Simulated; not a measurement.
**LaSb: a run for elastic constants**

The task is a run for elastic constants on LaSb. The structure is shown as the input types it.

Method: DFT, PBEsol, PAW with the program's default frozen-core files, scalar-relativistic; elastic constants from stresses of strained cells.

1 further run of the same task is left out (set aside as unsound or not needed).

### 1 The system as given

The structure is cubic, space group Fm-3m (No. 225). The conventional cell has a = 3.415 Å, b = 3.415 Å, c = 3.415 Å, α = 90.00°, β = 90.00°, γ = 90.00°. Around La (site symmetry m-3m) lie 6 Sb at 1.71 Å. Around Sb (site symmetry m-3m) lie 6 La at 1.71 Å.

As a file:

```xyz
2
Lattice="0.0000 1.7074 1.7074 1.7074 0.0000 1.7074 1.7074 1.7074 0.0000" Properties=species:S:1:pos:R:3 pbc="T T T"
La    0.0000    0.0000    0.0000
Sb    1.7074    1.7074    1.7074
```

### 2 Running it

Contents of input.yaml:

```yaml
crystal:
  lattice:
    - [0.0, 1.70741959, 1.70741959]
    - [1.70741959, 0.0, 1.70741959]
    - [1.70741959, 1.70741959, 0.0]
  atoms:
    - { symbol: La, position: [0.0, 0.0, 0.0] }
    - { symbol: Sb, position: [0.5, 0.5, 0.5] }
kpoints:
  mp_grid: { grid: [12, 12, 12] }
scf:
  occupations: { method: fermi_dirac, width: 0.05 }
  max_iter: 50
hamiltonian:
  xc: pbesol
  pseudopotentials: { kind: paw }
elastic:
  mode: clamped_ion
  stencil: two_point
  amplitude: 0.005
```

On the command line:

```bash
$ dft run input.yaml --threads 1 --pin off --max-ram 2560MiB --backend cpu --events-out ev --progress --plain --runs-dir out
```

Q: Will this input give a usable result? If not, why, and what should change?

This run ends as converged. It gives a pressure of 5079 GPa, which is large; a structure far from rest gives such values too, whatever the setting.

A unit slip has squeezed all distances to about half. The shortest distance in the input is 1.71 Å, between atoms 1 (La) and 2 (Sb).

Remedy: give the lengths in the unit that the input reads.

Of two timed runs behind this (inputs of 2 atoms), the shorter needed 24 s of wall time and the longer 46 s, on one thread of Intel Xeon Platinum 8488C (Sapphire Rapids). Among them: PBEsol elastic-constant run, 46 s. The hosts were shared with other jobs. The program was a development build.
